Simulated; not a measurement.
# MnV: a sweep of LAPW's basis error target

An exercise on one series of results from a longer session: the logs are not shown, and one member is left open.

Computed with an electronic-structure code (DFT, PBE, all-electron LAPW, scalar-relativistic, unless a step's input says otherwise).

### The system as given

The structure is cubic, space group Pm-3m (No. 221). The conventional cell has a = 2.900 Å, b = 2.900 Å, c = 2.900 Å, α = 90.00°, β = 90.00°, γ = 90.00°. Mn (site symmetry m-3m) has 8 V at 2.51 Å as nearest neighbours. Around V (site symmetry m-3m) lie 8 Mn at 2.51 Å.

As a file:

```cif
data_structure
_symmetry_space_group_name_H-M 'Pm-3m'
_symmetry_Int_Tables_number 221
_cell_length_a 2.9000
_cell_length_b 2.9000
_cell_length_c 2.9000
_cell_angle_alpha 90.000
_cell_angle_beta 90.000
_cell_angle_gamma 90.000
_cell_volume 24.39
loop_
_atom_site_label
_atom_site_type_symbol
_atom_site_symmetry_multiplicity
_atom_site_Wyckoff_symbol
_atom_site_fract_x
_atom_site_fract_y
_atom_site_fract_z
_atom_site_occupancy
Mn1 Mn 1 a 0.00000 0.00000 0.00000 1
V1 V 1 b 0.50000 0.50000 0.50000 1
```

The file gives the conventional cell by its symmetry; the runs use the cell typed in the input.

The cell comes from a crystallographic database entry that wasn't checked; take it as a given geometry, which may be far from equilibrium.

Atoms are numbered in the order of the input: Mn1, V2.

The first run:

File input.yaml:

```yaml
crystal:
  lattice:
    - [2.9, 0.0, 0.0]
    - [0.0, 2.9, 0.0]
    - [0.0, 0.0, 2.9]
  atoms:
    - { symbol: Mn, position: [0.0, 0.0, 0.0], spin: 4.0 }
    - { symbol: V, position: [0.5, 0.5, 0.5], spin: 1.5 }
magnetization:
  spin_polarized: true
kpoints:
  mp_grid: { grid: [13, 13, 13] }
scf:
  occupations: { method: fermi_dirac, width: 0.08 }
hamiltonian:
  xc: pbe
  pseudopotentials: { kind: all_electron, lapw: { basis_error: 0.03 } }
output:
  forces: true
  stress: true
  eigenvalues: true
```

Among the steps run: With basis error target 0.03 eV/atom; With basis error target 0.01 eV/atom; With basis error target 0.003 eV/atom; With basis error target 0.0001 eV/atom.

One of the session's tables, all rows but one given; the rest of the session is left out.

```
basis error target (eV/atom)  pressure (GPa)
                        0.03           -6.67
                        0.01               ?
                       0.003           -6.73
                      0.0001           -6.74
```

Q: Estimate the row for basis error target (eV/atom) = 0.01 from the others.

Worked estimate for «pressure (GPa)». A straight line through the neighbours (0.03, -6.67) and (0.003, -6.73) gives -6.67 + (-6.73 + 6.67) × (0.01 − 0.03) / (0.003 − 0.03) = -6.71; a parabola fitted to 3 rows on both sides gives -6.71.

As computed: pressure (GPa): -6.72. In «pressure (GPa)» the line misses by +0.01 and the parabola by +0.01.

Energies are those extrapolated to zero smearing.

Limits of these values: Warnings in the runs' records: seeded moment not kept.

Timing: 4 timed runs behind this (inputs of 2 atoms) needed 30 to 85 s of wall time each, on one thread (processor not recorded). The program was a development build.
